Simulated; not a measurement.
Input and command of a calculation (plane waves; scalar-relativistic PAW potentials unless the input names others):

```yaml
crystal:
  lattice:
    - [3.9818063029, 0.0, 0.0]
    - [0.0, 12.0820042002, 0.0]
    - [0.0, 0.0, 3.885978527]
  atoms:
    - { symbol: Bi, position: [0.3689741797, 0.8555187144, 0.5] }
    - { symbol: Bi, position: [0.6310258203, 0.1444812856, 0.5] }
    - { symbol: Bi, position: [0.8689741797, 0.6444812856, 0.0] }
    - { symbol: Bi, position: [0.1310258203, 0.3555187144, 0.0] }
    - { symbol: S, position: [0.0, 0.0, 0.0] }
    - { symbol: S, position: [0.5, 0.5, 0.5] }
    - { symbol: O, position: [0.4046552951, 0.747721928, 0.0] }
    - { symbol: O, position: [0.5953447049, 0.252278072, 0.0] }
    - { symbol: O, position: [0.9046552951, 0.752278072, 0.5] }
    - { symbol: O, position: [0.0953447049, 0.247721928, 0.5] }
basis:
  ecutwfc: 420
  xc_grid: 2
kpoints:
  mp_grid: { grid: [8, 4, 8] }
hamiltonian:
  xc: pbe
scf:
  occupations: { method: cold, width: 0.025 }
output:
  forces: true
  eigenvalues: true
  stress: true
total_charge: -1
```

```bash
dft run input.yaml --threads 2 --pin off --max-ram 5120MiB --backend cpu --events-out ev --progress --plain --runs-dir out
```

Abridged log:
```
Basis set: ecut = 420 eV, 3673 PW (Γ), exchange–correlation on 54×162×54 points (8 copies of the dense FFT grid, shifted against one another)
Bands: 59, of which v1, the nominal top of the filled ones, is band 49 counted from 1 (48 counted from 0)
Symmetry: 8 space group operations
k-points: 75 of 256
SCF iter   1: F=—  HF=-53648.885525 eV  |F-HF|=—  |Δ(HF+E_count)|=         —  Δρ=2.88e-2  dr2=2.50e0  ethr=1.77e-3  ⟨swp⟩=6.1  Hψ=16827  notcnv=0  defer=8
SCF iter   2: F=—  HF=-53648.475140 eV  |F-HF|=—  |Δ(HF+E_count)|=   4.10e-1  S|Δr|=    0.00e0  Δρ=1.27e-2  dr2=7.95e-1  ethr=1.77e-3  ⟨swp⟩=2.0  Hψ=5572  notcnv=0  defer=303
SCF iter   3: F=—  HF=-53648.309899 eV  |F-HF|=—  |Δ(HF+E_count)|=   1.65e-1  S|Δr|=    0.00e0  Δρ=3.30e-3  dr2=9.92e-2  ethr=8.20e-4  ⟨swp⟩=3.6  Hψ=8223  notcnv=0  defer=303
SCF iter   4: F=—  HF=-53648.284282 eV  |F-HF|=—  |Δ(HF+E_count)|=   2.56e-2  S|Δr|=    0.00e0  Δρ=1.11e-3  dr2=6.56e-3  ethr=1.02e-4  ⟨swp⟩=3.0  Hψ=6013  notcnv=0  defer=309
SCF iter   5: F=—  HF=-53648.283997 eV  |F-HF|=—  |Δ(HF+E_count)|=   2.84e-4  S|Δr|=    0.00e0  Δρ=3.53e-4  dr2=3.73e-4  ethr=6.76e-6  ⟨swp⟩=2.0  Hψ=5911  notcnv=0  defer=234
automatic band count: iteration 5 solves 58 bands in place of 59: the levels show a gap, and the empty bands left out lie too high to hold charge; the band table lists the bands solved (type scf.n_extra_bands for more)
SCF iter   6: F=—  HF=-53648.284034 eV  |F-HF|=—  |Δ(HF+E_count)|=   3.70e-5  S|Δr|=    0.00e0  Δρ=9.75e-5  dr2=2.86e-5  ethr=3.85e-7  ⟨swp⟩=2.0  Hψ=5887  notcnv=0  defer=234
SCF iter   7: F=—  HF=-53648.284042 eV  |F-HF|=—  |Δ(HF+E_count)|=   7.72e-6  S|Δr|=    0.00e0  Δρ=3.11e-5  dr2=3.05e-6  ethr=2.95e-8  ⟨swp⟩=2.0  Hψ=5804  notcnv=0  defer=234
SCF iter   8: F=—  HF=-53648.284044 eV  |F-HF|=—  |Δ(HF+E_count)|=   2.00e-6  S|Δr|=    0.00e0  Δρ=8.28e-6  dr2=1.68e-7  ethr=3.14e-9  ⟨swp⟩=2.0  Hψ=5983  notcnv=0  defer=234
SCF iter   9: F=-53648.284044 eV  HF=-53648.284044 eV  |F-HF|=3.35e-9  |Δ(HF+E_count)|=   1.55e-7  S|Δr|=    0.00e0  Δρ=2.19e-6  dr2=1.01e-8  ethr=1.03e-10  ⟨swp⟩=11.0  Hψ=19764  notcnv=0
SCF 1 converged in 9 iterations: F = -53648.284044 eV  dr2 = 1.01e-8
SCF converged after 9 iterations
Stability not checked: this state was not tested for a lower state beside it, because cold or Methfessel-Paxton smearing, or corrected tetrahedra, fill the levels in a way that the test cannot read (fill_not_monotonic; see scf.lower_state_search)
Free energy (F): -53648.284044 eV
Harris-Foulkes:  -53648.284044 eV  (|F-HF|=3.35e-9)
Internal energy: -53648.284072 eV  (E = F + TS)
E sigma→0 (E₀):  -53648.284054 eV
Entropy (-TS):   0.000028 eV (0.003 meV/atom)
Fermi energy:    11.666213 eV
Step filling:    the computed levels leave a gap of 0.0266 eV = 1.1 smearing widths at the electron count; against every level under it full and every level over it empty, smearing changes F+E_penalty+E_count by +0.038 meV and its σ→0 estimate by +0.029 meV
--- Forces (eV/Å), atoms counted from 1 ---
  atom   1  Bi     0.22484309     0.36219298     0.00000000
  atom   2  Bi    -0.22484309    -0.36219298     0.00000000
  atom   3  Bi     0.22484309    -0.36219298     0.00000000
  atom   4  Bi    -0.22484309     0.36219298     0.00000000
  atom   5  S      0.00000000     0.00000000     0.00000000
  atom   6  S      0.00000000     0.00000000     0.00000000
  atom   7  O     -0.15290361     0.06670568     0.00000000
  atom   8  O      0.15290361    -0.06670568     0.00000000
  atom   9  O     -0.15290361    -0.06670568     0.00000000
  atom  10  O      0.15290361     0.06670568     0.00000000
--- Stress (GPa, compression-positive) ---
        2.678922       0.000000       0.000000
        0.000000       0.336771       0.000000
        0.000000       0.000000       2.441198
  P = ⅓ Tr σ = 1.8190 GPa (18.190 kbar)
```

Apart from outputs, empty bands and the relaxation, which only the reference makes, the input differs from a reference run on usual settings in total_charge: not typed → -1; basis.xc_grid: not typed → 2; scf.occupations.method: "gaussian" → "cold"; scf.occupations.width: 0.02 → 0.025. The reference, at the same geometry, ended its own course with pressure 0.01 GPa, largest force 0.003 eV/Å, gap on the mesh 0.89 eV. This run converged in 9 SCF iterations with a total energy on another zero, pressure 1.82 GPa (with the neutralising background of the charged cell), largest force 0.426 eV/Å, no gap on the mesh.

Time: 23 s on 2 threads of Arm Neoverse V2, with other jobs on the host, peak memory 0.83 GiB.